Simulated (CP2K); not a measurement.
## CrN under changes of volume

One of the cells (10.646 Å³/atom); the others are scaled copies at fixed shape and fractional positions:

```
Cr N
1.0
     3.11107    0.00000    0.00000
     1.55553    2.69427    0.00000
     1.55553    0.89809    2.54018
Cr N
1 1
Direct
  0.75000 0.75000 0.75000
  0.00000 0.00000 0.00000
```

The cell comes from a database or a generator and needn't be the stable form of this composition.

```yaml
Program: CP2K 2026.2
Functional: PBEsol
Potentials_or_basis: GTH_POTENTIALS Cr GTH-PBE-q14; POTENTIAL_UZH N GTH-PBE-q5; TZVP-MOLOPT-SR-GTH, TZVP-MOLOPT-PBE-GTH basis
Density_cutoff: 6803 eV
k_mesh: 10 × 10 × 10
Occupations: fermi-dirac, width 0.05 eV
Spin: collinear spin, ferromagnetic start
Starting_moments: "[3.0, 0.0] μB"
```

```tsv
volume (Å³/atom)	energy over the lowest point (meV/atom)	pressure (GPa)	moment (μB per cell)
10.007	5.88	6.9	1.83
10.220	0.00	1.7	1.88
10.433	0.92	-3.0	1.92
10.646	7.69	-7.1	1.97
10.859	19.39	-10.8	2.02
11.072	?	?	?
11.285	56.65	-17.2	2.08
```

What does the run at 11.072 Å³/atom give?

Energy over the lowest point 35.76 meV/atom; pressure -14.1 GPa; moment 2.05 μB per cell.

Worked out: A Birch-Murnaghan fit of order 3 (a polynomial in V^(-2/3)) to the other rows has its minimum at 10.30 Å³/atom with B0 = V·E''(V) = 230 GPa and B' = 4.7. It gives 36.00 meV/atom at 11.072 Å³/atom, against the run's 35.76, and -dE/dV = -14.0 GPa, against -14.1. A parabola through the other rows of the moment, of slope 0.166 μB per Å³/atom there, gives 2.05 μB, against the run's 2.05.

Energies are extrapolated to zero smearing.

Caveats: the potentials were made for another functional, which shifts forces and pressure; the basis of atomic orbitals isn't converged, which shifts pressures, moduli and gaps; a cell with one magnetic atom can't hold antiferromagnetic order, which such compounds often take.

Cost: 7 timed runs behind this (PBEsol single point; inputs of 2 atoms) took 2.2 to 7.1 min of wall time each (median 4.5 min), on one thread of Intel Xeon Platinum 8375C (Ice Lake). Launch command: `OMP_NUM_THREADS=1 cp2k.psmp -i crn_eos.inp -o crn_eos.out`. The hosts were shared, so the times are rough.
